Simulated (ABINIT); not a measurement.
The system is SrHg.

```
Hg Sr
1.0
     3.95500    0.00000    0.00000
     0.00000    3.95500    0.00000
     0.00000    0.00000    3.95500
Hg Sr
1 1
Direct
  0.00000 0.00000 0.00000
  0.50000 0.50000 0.50000
```

```yaml
Program: ABINIT 10.8.3 (patched build)
Task: single point
Functional: PBE
Potentials_or_basis: JTH PAW PBE v2.0
Cutoff: 517 eV
k_mesh: 7 × 7 × 7
Occupations: fermi-dirac, width 0.05 eV
Spin: no spin polarisation
```

On this cell: pressure 1.6 GPa; largest force zero by symmetry; band gap on the k mesh none (metal or under the smearing width).

The same run follows on a disturbed copy (atoms moved at random, drawn with an rms of 0.05 Å):

```xyz
2
Lattice="3.9550 0.0000 0.0000 0.0000 3.9550 0.0000 0.0000 0.0000 3.9550" Properties=species:S:1:pos:R:3 pbc="T T T"
Hg    0.0267   -0.0068   -0.0317
Sr    1.9529    1.9956    1.9896
```

**Question.** What does the disturbed cell give?

**Answer.** The energy (extrapolated to zero smearing) moves by +2.4 meV/atom; pressure 1.7 GPa; largest force 0.128 eV/Å; band gap on the k mesh none (metal or under the smearing width).

Forces on the atoms (eV/Å):
```
Hg  -0.092  0.045  0.078
Sr   0.092 -0.045 -0.078
```

Time and hardware: of two timed runs behind this (PBE single point; inputs of 2 atoms), the shorter needed 21 s of wall time and the longer 2.5 min, on one thread of Arm Neoverse V1. Launch command: `abinit run.abi > log 2>&1`. The hosts were shared, so the times are rough.
